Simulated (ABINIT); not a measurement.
Crystal: NbIr.

```xyz
2
Lattice="2.8503 0.0000 0.0000 0.0000 2.8503 0.0000 0.0000 0.0000 3.8610" Properties=species:S:1:pos:R:3 pbc="T T T"
Ir    0.0000    0.0000    0.0000
Nb    1.4252    1.4252    1.9305
```

| Quantity | Value |
| --- | --- |
| Program | ABINIT 10.8.3 (patched build) |
| Task | relaxation of cell and atoms |
| Functional | PBE |
| Potentials or basis | JTH PAW PBE v2.0 |
| Cutoff | 435 eV |
| k mesh | 7 × 7 × 5 |
| Occupations | fermi-dirac, width 0.05 eV |
| Spin | no spin polarisation |

At the start: pressure 6.6 GPa; volume 15.68 Å³/atom.

**Question.** Where does the relaxation end?

**Answer.** Over 7 steps the energy falls by 10.5 meV/atom and the volume is 16.08 Å³/atom (+2.5 %); space group P4/mmm (No. 123, to 0.05 Å).

The path:
| step | energy change (eV) | largest force (eV/Å) | pressure (GPa) | volume (Å³) |
| --- | --- | --- | --- | --- |
| 1 | 0.0000 | 0.0000 | 6.59 | 31.37 |
| 2 | -0.0167 | 0.0000 | 1.10 | 32.00 |
| 3 | -0.0189 | 0.0000 | -0.25 | 32.18 |
| 4 | -0.0203 | 0.0000 | -0.78 | 32.25 |
| 5 | -0.0209 | 0.0000 | -0.48 | 32.22 |
| 6 | -0.0210 | 0.0000 | -0.10 | 32.17 |
| 7 | -0.0210 | 0.0000 | 0.00 | 32.16 |

Final structure:
```cif
data_structure
_symmetry_space_group_name_H-M 'P 1'
_symmetry_Int_Tables_number 1
_cell_length_a 2.8937
_cell_length_b 2.8937
_cell_length_c 3.8409
_cell_angle_alpha 90.000
_cell_angle_beta 90.000
_cell_angle_gamma 90.000
_cell_volume 32.16
loop_
_atom_site_label
_atom_site_type_symbol
_atom_site_fract_x
_atom_site_fract_y
_atom_site_fract_z
_atom_site_occupancy
Ir1 Ir 0.00000 0.00000 0.00000 1
Nb1 Nb 0.50000 0.50000 0.50000 1
```

The PBE cell relaxation behind this (2 atoms in its input) took 92 s (wall time) on one thread of Intel Xeon Platinum 8488C (Sapphire Rapids). Command: `abinit run.abi > log 2>&1`. The host was shared with other jobs.
